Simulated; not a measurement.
**Ge: what changed settings do**

The task: vary one input for Ge at random, run each variation, and where one fails, undo its changes one group at a time.

Method: DFT PBE, scalar-relativistic, plane waves, PAW for the reference; the trials change it, as their inputs show.

5 further runs of the same task are left out: 3 that didn't finish, 2 set aside as unsound or not needed.

## (1) Starting point

The structure is orthorhombic, space group Imma (No. 74). The conventional cell has a = 4.992 Å, b = 5.302 Å, c = 2.874 Å, α = 90.00°, β = 90.00°, γ = 90.00°. Ge (site symmetry mm2) is surrounded by 6 Ge at 2.68 to 2.87 Å.

Structure file:

```
Ge
1.0
    -2.49590    2.65086    1.43695
     2.49590   -2.65086    1.43695
     2.49590    2.65086   -1.43695
Ge
2
Direct
  0.18594 0.93594 0.25000
  0.81406 0.06406 0.75000
```

The structure comes from the Materials Project (structure only); it is used as listed.

## (2) The reference input

input.yaml reads:

```yaml
crystal:
  lattice:
    - [-2.495898, 2.650863, 1.436947]
    - [2.495898, -2.650863, 1.436947]
    - [2.495898, 2.650863, -1.436947]
  atoms:
    - { symbol: Ge, position: [0.185943, 0.935943, 0.25] }
    - { symbol: Ge, position: [0.814057, 0.064057, 0.75] }
basis:
  ecutwfc: 420
kpoints:
  mp_grid: { grid: [6, 6, 6] }
hamiltonian:
  xc: pbe
scf:
  occupations: { method: gaussian, width: 0.1 }
output:
  forces: true
  stress: true
  eigenvalues: true
```

Its results, from an earlier run: -4294.7487 eV/atom at zero smearing, pressure 1.84 GPa, largest force 0.017 eV/Å, no gap on the mesh, in 6 SCF cycles and 4.7 s.

The inputs are trials, many of them unsound on purpose. Their numbers show the effect of the settings and aren't properties of the material. Energies are extrapolated to zero smearing. Many trials also carry a cap on SCF cycles, which stays when other changes are undone.

## (3) Trial 1

input.yaml reads:

```yaml
crystal:
  lattice:
    - [-2.495898, 2.650863, 1.436947]
    - [2.495898, -2.650863, 1.436947]
    - [2.495898, 2.650863, -1.436947]
  atoms:
    - { symbol: Ge, position: [0.1925123707, 0.9522602103, 0.2550717081] }
    - { symbol: Ge, position: [0.8190463842, 0.0703405895, 0.7384288102] }
basis:
  ecutwfc: 420
kpoints:
  mp_grid: { grid: [2, 2, 2], shift: [0.99, 0.07, 0.47] }
hamiltonian:
  xc: pbe
scf:
  occupations: { method: gaussian, width: 0.1 }
  mixing: { algorithm: msr1, ndim: 12, preconditioner: local_kerker }
  initial_density: { chi_scale: 0, normalization: atom }
  max_iter: 66
output:
  forces: true
  stress: true
  eigenvalues: true
```

Launch:

```
> dft run input.yaml --threads 1 --pin off --max-ram 1331MiB --backend cpu --events-out ev --progress --plain --runs-dir out
```

The log of the run (excerpt; [...] marks lines left out):

```text
[...]
SCF converged after 6 iterations
Free energy (F): -8590.346897 eV
[...]
E sigma→0 (E₀):  -8590.342852 eV
Entropy (-TS):   -0.008091 eV (-4.045 meV/atom)
Fermi energy:    10.812806 eV
[...]
--- Forces (eV/Å), atoms counted from 1 ---
  atom   1  Ge    -0.22848660     0.24998300     0.13526378
  atom   2  Ge     0.22848660    -0.24998300    -0.13526378
[...]
--- Stress (GPa, compression-positive) ---
        6.850416     -15.333822       3.244095
      -15.333821      10.432351      -5.516889
        3.244096      -5.516888     -19.217379
  P = ⅓ Tr σ = -0.6449 GPa (-6.449 kbar)
--- Band table (eV; the first three rows and the last of 8) ---
  k-point 0: bands = ["-13.9129", "-13.8585", "-13.8424", "-13.8206", "-13.7813", "-13.7796", "-13.7552", "-13.7253", "-13.6949", "-13.6658", "2.2220", "5.2341", "6.9762", "8.3548", "11.5502", "13.0446", "15.0479", "16.0102"]
[...]
```

Wall time 2 s (1 thread of an x86-64 CPU, shared host); peak memory 0.26 GiB.

The run converges in 6 SCF iterations on 8 irreducible k-points: energy 423 meV per atom below the reference, pressure -0.64 GPa, largest force 0.365 eV/Å, no gap on the mesh.

## (4) Trial 2

Changes to input.yaml since step 2:

```diff
@@ -8,4 +8,6 @@
     - { symbol: Ge, position: [0.814057, 0.064057, 0.75] }
+total_charge: 12
 basis:
-  ecutwfc: 420
+  ecutwfc: "8 Ha"
+  ecutrho_ratio: 5
 kpoints:
@@ -16,2 +18,4 @@
   occupations: { method: gaussian, width: 0.1 }
+  max_iter: 30
+  convergence: { dr2_threshold: "1e-8 eV" }
 output:
```

Launch:

```
> dft run input.yaml --threads 1 --pin off --max-ram 1331MiB --backend cpu --events-out ev --progress --plain --runs-dir out
```

The log of the run (excerpt; [...] marks lines left out):

```text
Warning: basis.ecutwfc = 217.691089967904 eV is below the records' recommended 420 eV, and the density's cutoff is lower with it unless basis.ecutrho_ratio is high enough to keep the records' density cutoff: compare with a run at a higher cutoff
Warning: basis.ecutrho_ratio = 5 (ecutrho = 1088.45544983952 eV) is below the records' recommended 1680 eV
Warning: output.stress: scf.convergence.dr2_threshold = 1e-8 eV is looser than the 2e-10 eV advised for a printed stress (1e-10 eV for each atom of the cell: 2). What an SCF threshold leaves in a stress goes as its square root, and in the free energy as the threshold itself, and one [...]
Warning: RAYON_NUM_THREADS=1 ignored (pool sized by the plan → 1); use --threads N
[...]
Pseudopotentials: kind: paw
Pseudopotential: Ge, paw, valence charge 14, recommended cutoff 420 eV (normal), Ge.paw
Functional definition: PBE
[...]
Crystal: 2 atoms, lattice volume = 38.029 Å³
Basis set: ecut = 217.691089967904 eV, 287 PW (Γ), exchange–correlation on 48×48×48 points (8 copies of the dense FFT grid, shifted against one another)
Bands: 12, of which v1, the nominal top of the filled ones, is band 8 counted from 1 (7 counted from 0)
Symmetry: 8 space group operations
Space group: Imma (ITA 74), of the structure as read, at distance tolerance 3.4e-5 Å
k-points: 46 of 216
[...]
SCF iter   1: F=—  HF=-8585.685010 eV  |F-HF|=—  |Δ(HF+E_count)|=         —  Δρ=8.16e-1  dr2=1.21e2  ethr=1.77e-3  ⟨swp⟩=4.4  Hψ=3432  notcnv=0
[...]
SCF iter  17: F=-8501.560537 eV  HF=-8501.560537 eV  |F-HF|=1.00e-10  |Δ(HF+E_count)|=   7.04e-9  Δρ=8.21e-7  dr2=6.34e-11  ethr=6.25e-11  ⟨swp⟩=4.0  Hψ=2450  notcnv=0
[...]
SCF converged after 17 iterations
Free energy (F): -8501.560537 eV
[...]
E sigma→0 (E₀):  -8501.513897 eV
Entropy (-TS):   -0.093279 eV (-46.639 meV/atom)
Fermi energy:    -49.015063 eV
[...]
--- Forces (eV/Å), atoms counted from 1 ---
  atom   1  Ge     0.00000000     0.00000000     2.26796013
  atom   2  Ge     0.00000000     0.00000000    -2.26796013
[...]
--- Stress (GPa, compression-positive) ---
      -31.051098       0.000000       0.000000
        0.000000     -58.422059       0.000000
        0.000000       0.000000     -50.472502
  P = ⅓ Tr σ = -46.6486 GPa (-466.486 kbar)
--- Band table (eV; the first three rows and the last of 46) ---
  k-point 0: bands = ["-50.3364", "-49.8295", "-49.8172", "-49.6150", "-49.5857", "-49.4246", "-49.3569", "-49.2476", "-49.1930", "-48.6651", "-3.8322", "0.2698"]
[...]
```

Run time: 5.6 s. Hardware: 1 thread of an x86-64 CPU, shared host; peak memory 0.29 GiB.

The run converges in 17 SCF iterations on 46 irreducible k-points: pressure -46.65 GPa (with the neutralising background of the charged cell), largest force 2.268 eV/Å, no gap on the mesh. It warns that the cutoff lies under the recommended one; that the typed SCF threshold is loose for the stress.

## (5) Trial 3

Changes to input.yaml since step 2:

```diff
@@ -9,3 +9,3 @@
 basis:
-  ecutwfc: 420
+  ecutwfc: 500
 kpoints:
@@ -16,2 +16,3 @@
   occupations: { method: gaussian, width: 0.1 }
+  n_extra_bands: 1
 output:
```

Launch:

```
> dft run input.yaml --threads 1 --pin off --max-ram 1331MiB --backend cpu --events-out ev --progress --plain --runs-dir out
```

The log of the run:

```text
[... 29 lines left out ...]
SCF 1 converged in 6 iterations: F = -8589.501594 eV  dr2 = 1.56e-8
SCF converged after 6 iterations
Free energy (F): -8589.501594 eV
Harris-Foulkes:  -8589.501594 eV  (|F-HF|=9.81e-9)
Internal energy: -8589.497291 eV  (E = F + TS)
E sigma→0 (E₀):  -8589.499443 eV
Entropy (-TS):   -0.004303 eV (-2.152 meV/atom)
Fermi energy:    11.009125 eV
--- Per-component energies (eV) ---
  E_band       = -231.606062
  E_kinetic    = 221.332639
  E_local      = -4328.601819  (includes V_loc(G=0)·N_el)
  E_nonlocal   = 832.691088
  E_hartree    = 1894.767873
  E_xc         = -151.301897
  E_vxc        = -129.298017  (∫ρ·V_xc dr)
  E_paw        = -4035.063457  (= ΣΔE_a)
  E_vpaw       = -617.270609  (= ΣTr[D̂ρ^β])
  E_aug_tail   = 0.000034  (compensation charges beyond the density's cutoff)
  E_ewald      = -3023.321753
  E_smearing   = -0.004303  (= −TS)
  E_closure    = 0.000000  (closes the sum)
  Σ components = -8589.501594   (vs F -8589.501594, Δ=0.00e0)
--- Forces (eV/Å), atoms counted from 1 ---
  atom   1  Ge     0.00000000     0.00000000    -0.01670783
  atom   2  Ge     0.00000000     0.00000000     0.01670783
  max |Σ_I F_I| component: 0.00e0 eV/Å
--- Stress (GPa, compression-positive) ---
        0.357394       0.000000       0.000000
        0.000000       6.186246       0.000000
        0.000000       0.000000      -1.034475
  P = ⅓ Tr σ = 1.8364 GPa (18.364 kbar)
--- Band table (eV; the first three rows and the last of 46) ---
  k-point 0: bands = ["-13.9161", "-13.8481", "-13.8460", "-13.8362", "-13.8095", "-13.7688", "-13.7133", "-13.7058", "-13.6747", "-13.6046", "-2.2832", "6.9993", "8.4644", "8.9210", "14.2806"]
  k-point 1: bands = ["-13.9002", "-13.8554", "-13.8491", "-13.8241", "-13.7974", "-13.7622", "-13.7152", "-13.7115", "-13.6832", "-13.6226", "-1.9759", "5.0260", "9.0357", "9.9965", "15.8112"]
  k-point 2: bands = ["-13.8654", "-13.8636", "-13.8473", "-13.7926", "-13.7803", "-13.7464", "-13.7270", "-13.7209", "-13.7069", "-13.6665", "-1.0562", "2.5380", "9.9720", "11.4175", "13.4946"]
  k-point 45: bands = ["-13.8966", "-13.8377", "-13.8010", "-13.7860", "-13.7552", "-13.7448", "-13.7361", "-13.7231", "-13.7166", "-13.7135", "1.7203", "2.6020", "4.9887", "5.2332", "15.2177"]
```

Run time: 7.4 s. Hardware: 1 thread of an x86-64 CPU, shared host; peak memory 0.34 GiB.

The run converges in 6 SCF iterations on 46 irreducible k-points: energy 1.00 meV per atom below the reference, pressure 1.84 GPa, largest force 0.017 eV/Å, no gap on the mesh.

## (6) Trial 4

Changes to input.yaml since step 2:

```diff
@@ -15,3 +15,3 @@
 scf:
-  occupations: { method: gaussian, width: 0.1 }
+  occupations: { method: methfessel_paxton, width: 0.0015 }
 output:
```

Launch:

```
> dft run input.yaml --threads 1 --pin off --max-ram 1331MiB --backend cpu --events-out ev --progress --plain --runs-dir out
```

The log of the run (excerpt; [...] marks lines left out):

```text
Warning: RAYON_NUM_THREADS=1 ignored (pool sized by the plan → 1); use --threads N
[...]
Pseudopotentials: kind: paw
Pseudopotential: Ge, paw, valence charge 14, recommended cutoff 420 eV (normal), Ge.paw
Functional definition: PBE
[...]
Crystal: 2 atoms, lattice volume = 38.029 Å³
Basis set: ecut = 420 eV, 765 PW (Γ), exchange–correlation on 54×54×54 points (8 copies of the dense FFT grid, shifted against one another)
Bands: 18, of which v1, the nominal top of the filled ones, is band 14 counted from 1 (13 counted from 0)
Symmetry: 8 space group operations
Space group: Imma (ITA 74), of the structure as read, at distance tolerance 3.4e-5 Å
k-points: 46 of 216
[...]
SCF iter   1: F=—  HF=-8589.496917 eV  |F-HF|=—  |Δ(HF+E_count)|=         —  Δρ=1.51e-3  dr2=6.97e-4  ethr=1.77e-3  ⟨swp⟩=6.0  Hψ=3571  notcnv=0
[...]
SCF converged after 5 iterations
Stability not checked: this state was not tested for a lower state beside it, because cold or Methfessel-Paxton smearing, or corrected tetrahedra, fill the levels in a way that the test cannot read (fill_not_monotonic; see scf.lower_state_search)
Free energy (F): -8589.496367 eV
[...]
E sigma→0 (E₀):  -8589.496363 eV
Entropy (-TS):   -0.000016 eV (-0.008 meV/atom)
Fermi energy:    10.983820 eV
[...]
--- Forces (eV/Å), atoms counted from 1 ---
  atom   1  Ge     0.00000000     0.00000000     0.00786851
  atom   2  Ge     0.00000000     0.00000000    -0.00786851
[...]
--- Stress (GPa, compression-positive) ---
        0.412507       0.000000       0.000000
        0.000000       6.177948       0.000000
        0.000000       0.000000      -0.974475
  P = ⅓ Tr σ = 1.8720 GPa (18.720 kbar)
--- Band table (eV; the first three rows and the last of 46) ---
  k-point 0: bands = ["-13.9076", "-13.8427", "-13.8412", "-13.8289", "-13.8046", "-13.7610", "-13.7083", "-13.6980", "-13.6672", "-13.5964", "-2.2828", "6.9991", "8.4611", "8.9268", "14.2830", "17.7733", "17.9868", "18.7121"]
[...]
```

Wall time 6.3 s (1 thread of an x86-64 CPU, shared host); peak memory 0.32 GiB.

The run converges in 5 SCF iterations on 46 irreducible k-points: energy 0.54 meV per atom above the reference, pressure 1.87 GPa, largest force 0.008 eV/Å, no gap on the mesh.

## (7) Trial 5

Changes to input.yaml since step 2:

```diff
@@ -11,3 +11,3 @@
 kpoints:
-  mp_grid: { grid: [6, 6, 6] }
+  mp_grid: { kspacing: 0.63 }
 hamiltonian:
```

Launch:

```
> dft run input.yaml --threads 1 --pin off --max-ram 1331MiB --backend cpu --events-out ev --progress --plain --runs-dir out
```

The log of the run (excerpt; [...] marks lines left out):

```text
[...]
SCF converged after 7 iterations
Free energy (F): -8589.452093 eV
[...]
E sigma→0 (E₀):  -8589.449050 eV
Entropy (-TS):   -0.006086 eV (-3.043 meV/atom)
Fermi energy:    10.731726 eV
[...]
--- Forces (eV/Å), atoms counted from 1 ---
  atom   1  Ge     0.00000000     0.00000000    -0.09883397
  atom   2  Ge     0.00000000     0.00000000     0.09883397
[...]
--- Stress (GPa, compression-positive) ---
        4.286353       0.000000       0.000000
        0.000000       3.076578       0.000000
        0.000000       0.000000      -1.477604
  P = ⅓ Tr σ = 1.9618 GPa (19.618 kbar)
--- Band table (eV; the first three rows and the last of 27) ---
  k-point 0: bands = ["-13.9222", "-13.8450", "-13.8424", "-13.8400", "-13.8061", "-13.7714", "-13.7099", "-13.7084", "-13.6783", "-13.6097", "-2.2860", "6.9981", "8.4691", "8.9079", "14.2743", "17.7664", "17.9904", "18.7115"]
[...]
```

Run time: 5 s. Hardware: 1 thread of an x86-64 CPU, shared host; peak memory 0.31 GiB.

The run converges in 7 SCF iterations on 27 irreducible k-points: energy 24.2 meV per atom above the reference, pressure 1.96 GPa, largest force 0.099 eV/Å, no gap on the mesh.

## (8) Trial 6

input.yaml reads:

```yaml
crystal:
  lattice:
    - [-2.495898, 2.650863, 1.436947]
    - [2.495898, -2.650863, 1.436947]
    - [2.495898, 2.650863, -1.436947]
  atoms:
    - { symbol: Ge, position: [1.019943, 1.886943, 1.051] }
    - { symbol: Ge, position: [1.648057, 1.015057, 1.551] }
basis:
  ecutwfc: 260
  xc_grid: 3
kpoints:
  mp_grid: { grid: [6, 6, 6] }
hamiltonian:
  xc: blyp
scf:
  occupations: { method: gaussian, width: 0.1 }
  max_iter: 94
output:
  forces: true
  stress: true
  eigenvalues: true
magnetization:
  magnetic_field: [0, 0, 5]
```

Launch:

```
> dft run input.yaml --threads 1 --pin off --max-ram 1331MiB --backend cpu --events-out ev --progress --plain --runs-dir out
```

The log of the run:

```text
Error: inconsistent input (magnetization.spin_polarized): false but per-atom `spin:`, `per_species`, `initial_magnetization`, `magnetic_field`, or `spin_locking` is set
```

Run time: 0.04 s. Hardware: 1 thread, shared host; peak memory 0.05 GiB.

The program refuses the input.

## (9) Trial 6, with the spin settings set back

Changes to input.yaml since step 8:

```diff
@@ -22,3 +22 @@
   eigenvalues: true
-magnetization:
-  magnetic_field: [0, 0, 5]
```

Launch:

```
> dft run input.yaml --threads 1 --pin off --max-ram 1331MiB --backend cpu --events-out ev --progress --plain --runs-dir out
```

The log of the run (excerpt; [...] marks lines left out):

```text
Warning: basis.ecutwfc = 260 eV is below the records' recommended 420 eV, and the density's cutoff is lower with it unless basis.ecutrho_ratio is high enough to keep the records' density cutoff: compare with a run at a higher cutoff
Warning: RAYON_NUM_THREADS=1 ignored (pool sized by the plan → 1); use --threads N
[...]
Pseudopotentials: kind: paw
Pseudopotential: Ge, paw, valence charge 14, recommended cutoff 420 eV (normal), Ge.paw
Functional definition: BLYP
[...]
Crystal: 2 atoms, lattice volume = 38.029 Å³
Basis set: ecut = 260 eV, 359 PW (Γ), exchange–correlation on 72×72×72 points (27 copies of the dense FFT grid, shifted against one another)
Bands: 18, of which v1, the nominal top of the filled ones, is band 14 counted from 1 (13 counted from 0)
Symmetry: 8 space group operations
Space group: Imma (ITA 74), of the structure as read, at distance tolerance 3.4e-5 Å
k-points: 46 of 216
[...]
SCF iter   1: F=—  HF=-8608.147376 eV  |F-HF|=—  |Δ(HF+E_count)|=         —  Δρ=1.25e-2  dr2=3.02e-2  ethr=1.77e-3  ⟨swp⟩=4.1  Hψ=3381  notcnv=0
[...]
SCF iter   6: F=-8607.984995 eV  HF=-8607.984995 eV  |F-HF|=1.00e-9  |Δ(HF+E_count)|=   9.77e-9  Δρ=1.57e-6  dr2=4.56e-10  ethr=4.14e-11  ⟨swp⟩=2.2  Hψ=2674  notcnv=0
[...]
SCF converged after 6 iterations
Free energy (F): -8607.984995 eV
[...]
E sigma→0 (E₀):  -8607.983307 eV
Entropy (-TS):   -0.003376 eV (-1.688 meV/atom)
Fermi energy:    11.368368 eV
[...]
--- Forces (eV/Å), atoms counted from 1 ---
  atom   1  Ge     0.00000000     0.00000000    -0.01626494
  atom   2  Ge     0.00000000     0.00000000     0.01626494
[...]
--- Stress (GPa, compression-positive) ---
        7.812162       0.000000       0.000000
        0.000000      12.217450       0.000000
        0.000000       0.000000       6.425773
  P = ⅓ Tr σ = 8.8185 GPa (88.185 kbar)
--- Band table (eV; the first three rows and the last of 46) ---
  k-point 0: bands = ["-14.3160", "-14.2759", "-14.2726", "-14.2325", "-14.1896", "-14.1847", "-14.1464", "-14.1079", "-14.0741", "-13.9684", "-1.8743", "7.1517", "8.8823", "9.3415", "15.1499", "18.0748", "18.1944", "18.9024"]
[...]
```

It took 5.3 s on 1 thread of an x86-64 CPU, shared host; peak memory 0.31 GiB.

The run converges in 6 SCF iterations on 46 irreducible k-points: pressure 8.82 GPa, largest force 0.016 eV/Å, no gap on the mesh. It warns that the cutoff lies under the recommended one. Forces of this functional on these PAW sets can be off by 10 %.

## (10) Trial 7

Changes to input.yaml since step 2:

```diff
@@ -15,3 +15,5 @@
 scf:
-  occupations: { method: gaussian, width: 0.1 }
+  occupations: { method: gaussian, width: "0.02 Ry" }
+  max_iter: 80
+  convergence: { dr2_threshold: "1e-7 eV" }
 output:
```

Launch:

```
> dft run input.yaml --threads 1 --pin off --max-ram 1331MiB --backend cpu --events-out ev --progress --plain --runs-dir out
```

The log of the run (excerpt; [...] marks lines left out):

```text
Warning: output.stress: scf.convergence.dr2_threshold = 1e-7 eV (the SCF's general default) is looser than the 2e-10 eV advised for a printed stress (1e-10 eV for each atom of the cell: 2). What an SCF threshold leaves in a stress goes as its square root, and in the free energy as the [...]
Warning: RAYON_NUM_THREADS=1 ignored (pool sized by the plan → 1); use --threads N
[...]
Pseudopotentials: kind: paw
Pseudopotential: Ge, paw, valence charge 14, recommended cutoff 420 eV (normal), Ge.paw
Functional definition: PBE
[...]
Crystal: 2 atoms, lattice volume = 38.029 Å³
Basis set: ecut = 420 eV, 765 PW (Γ), exchange–correlation on 54×54×54 points (8 copies of the dense FFT grid, shifted against one another)
Bands: 18, of which v1, the nominal top of the filled ones, is band 14 counted from 1 (13 counted from 0)
Symmetry: 8 space group operations
Space group: Imma (ITA 74), of the structure as read, at distance tolerance 3.4e-5 Å
k-points: 46 of 216
[...]
SCF iter   1: F=—  HF=-8589.511499 eV  |F-HF|=—  |Δ(HF+E_count)|=         —  Δρ=1.11e-3  dr2=2.23e-4  ethr=1.77e-3  ⟨swp⟩=5.0  Hψ=3392  notcnv=0
[...]
SCF iter   6: F=-8589.511165 eV  HF=-8589.511165 eV  |F-HF|=8.73e-11  |Δ(HF+E_count)|=   1.73e-8  Δρ=4.12e-6  dr2=6.18e-9  ethr=3.57e-10  ⟨swp⟩=4.0  Hψ=2513  notcnv=0
[...]
SCF converged after 6 iterations
Free energy (F): -8589.511165 eV
[...]
E sigma→0 (E₀):  -8589.497875 eV
Entropy (-TS):   -0.026580 eV (-13.290 meV/atom)
Fermi energy:    10.979144 eV
[...]
--- Forces (eV/Å), atoms counted from 1 ---
  atom   1  Ge     0.00000000     0.00000000    -0.03468640
  atom   2  Ge     0.00000000     0.00000000     0.03468640
[...]
--- Stress (GPa, compression-positive) ---
        0.832190       0.000000       0.000000
        0.000000       5.505733       0.000000
        0.000000       0.000000      -1.163399
  P = ⅓ Tr σ = 1.7248 GPa (17.248 kbar)
--- Band table (eV; the first three rows and the last of 46) ---
  k-point 0: bands = ["-13.9156", "-13.8457", "-13.8436", "-13.8353", "-13.8071", "-13.7676", "-13.7108", "-13.7046", "-13.6736", "-13.6037", "-2.2840", "6.9983", "8.4656", "8.9180", "14.2804", "17.7703", "17.9883", "18.7113"]
[...]
```

Run time: 5.1 s. Hardware: 1 thread of an x86-64 CPU, shared host; peak memory 0.32 GiB.

The run converges in 6 SCF iterations on 46 irreducible k-points: energy 0.22 meV per atom below the reference, pressure 1.72 GPa, largest force 0.035 eV/Å, no gap on the mesh. It warns that the typed SCF threshold is loose for the stress.

## (11) Summary of the trials

| trial | keys drawn | first outcome | set back | last run, energy against the reference (per atom) | its CPU time |
| --- | --- | --- | --- | --- | --- |
| 1 | the structure, the k-points, the mixing | converged | none | -423 meV | 1.4 s |
| 2 | the charge, the wavefunction cutoff, the SCF limits, the density cutoff | converged | none | n/a | 3.6 s |
| 3 | the band count, the wavefunction cutoff | converged | none | -1.00 meV | 4.9 s |
| 4 | the occupations | converged | none | 0.54 meV | 4 s |
| 5 | the k-points | converged | none | 24.2 meV | 3 s |
| 6 | the structure, the wavefunction cutoff, the spin settings, the functional, the grid and accuracy keys | refused | the spin settings | n/a | 2.9 s |
| 7 | the SCF limits, the occupations | converged | none | -0.22 meV | 3.6 s |

Of the 7 drawn inputs in this table 6 converged at once. Energies (at zero smearing) are compared only where functional, U, dispersion, potentials, charge, fields and number of atoms are the reference's. These settings were drawn at random to show what each does; none of the numbers is a converged property of the crystal.
